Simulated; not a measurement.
BaAs2Pd2:

```xyz
5
Lattice="4.3761 0.0000 0.0000 0.0000 4.3761 0.0000 0.0000 0.0000 5.7855" Properties=species:S:1:pos:R:3 pbc="T T T"
Ba    0.0000    0.0000    0.0000
Pd    0.0000    2.1881    2.8927
Pd    2.1881    0.0000    2.8927
As    2.1881    2.1881    1.5927
As    2.1881    2.1881    4.1928
```

The cell is a database's computed one.

```yaml
Program: an electronic-structure code
Task: relaxation of cell and atoms
Functional: BLYP
Potentials_or_basis: built-in PAW
Cutoff: "420 eV (not typed: the program's choice for these potentials)"
k_mesh: 6 × 6 × 5
Occupations: fermi-dirac, width 0.05 eV
Spin: no spin polarisation
```

At the start: volume 22.16 Å³/atom.

Problem. Where does the relaxation end?

Solution. It ends after 5 steps and the volume is 24.27 Å³/atom (+9.5 %); space group P4/mmm (No. 123, to 0.05 Å).

The path:
```csv
step,energy change (eV),largest force (eV/Å),volume (Å³)
1,0.0000,1.0071,110.80
2,-0.2399,0.0632,124.45
3,-0.2519,0.0345,121.98
4,-0.2528,0.0052,121.36
5,-0.2547,0.0053,121.36
```

Final structure:
```xyz
5
Lattice="4.5232 0.0000 0.0000 0.0000 4.5232 0.0000 0.0000 0.0000 5.9316" Properties=species:S:1:pos:R:3 pbc="T T T"
Ba    0.0000    0.0000    0.0000
Pd    0.0000    2.2616    2.9658
Pd    2.2616    0.0000    2.9658
As    2.2616    2.2616    1.6164
As    2.2616    2.2616    4.3152
```

Caveat: the plane-wave basis is chosen anew once the cell has moved, so the energies of steps on either side of that aren't comparable; the PAW data sets come from PBE, with cores solved anew for the run's functional, which leaves a small shift of forces and pressure.

The BLYP cell relaxation behind this (5 atoms in its input) took 12 s on 2 threads of Intel Xeon 6975P-C (Granite Rapids), with a peak memory of 0.54 GiB. Command: `dft run input.yaml --threads 2 --pin off --max-ram 5632MiB --backend cpu --events-out ev --progress --plain --runs-dir out`. The host was shared with other jobs. The program was a development build.
